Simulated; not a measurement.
## La₃Tl: frozen-core PAW against all-electron methods

```
CELL_PARAMETERS angstrom
5.09043 0.00000 0.00000
0.00000 5.09043 0.00000
0.00000 0.00000 5.09043
ATOMIC_POSITIONS crystal
La 0.00000 0.50000 0.50000
La 0.50000 0.50000 0.00000
La 0.50000 0.00000 0.50000
Tl 0.00000 0.00000 0.00000
```

Atom numbers follow the list: La1, La2, La3, Tl4.

The cell is the one relaxed in the Materials Project (mp-371), not relaxed further here; entries there can be hypothetical.

No spin–orbit coupling, which matters for the heavy atoms here.

Methods: DFT, PBE, PAW with the program's default frozen-core files, scalar-relativistic; DFT, PBE, all-electron PAW with datasets made for the crystal, scalar-relativistic; DFT, PBE, all-electron LAPW, scalar-relativistic.

For PAW: a Γ-centred 7×7×7 k mesh, Fermi–Dirac smearing of 0.08 eV, cutoff 420 eV, no spin polarisation. The crystal-made all-electron datasets (AE datasets) take a cutoff of 260 eV at this cell. LAPW targets a basis error of 1 meV/atom. The runs share mesh, smearing and spin set-up. Plane-wave (PAW) pressures include the program's estimate of the Pulay term.

Stress and pressure are positive in compression.

No spin–orbit coupling: at heavy atoms the gradients can be off by tens of per cent for that reason.

In a metal, gradients converge slowly with the k mesh: the values move by tens of per cent from one mesh to another, at times in sign, so only the comparison on one mesh counts.

Levels count from the Fermi level.

| quantity | PAW | AE datasets | LAPW |
| --- | --- | --- | --- |
| pressure (GPa) | -0.09 | -0.07 | -0.07 |
| highest filled level at M (eV) | -0.039 | -0.039 | -0.039 |
| lowest empty level at M (eV) | 0.220 | 0.223 | 0.223 |
| highest filled level at R (eV) | -1.050 | -1.051 | -1.051 |
| lowest empty level at R (eV) | 0.284 | 0.285 | 0.285 |
| highest filled level at X (eV) | -0.565 | -0.566 | -0.566 |
| lowest empty level at X (eV) | 0.686 | 0.688 | 0.688 |
| field gradient Vzz at La1 (10²¹ V/m²) | 11.77 | 11.75 | – |

PAW's pressure differs from the LAPW value by -0.03 GPa.

Time and hardware: 3 timed runs behind this (inputs of 4 atoms) needed 23 to 45 s of wall time each, on one thread (processor not recorded). The program was a development build.
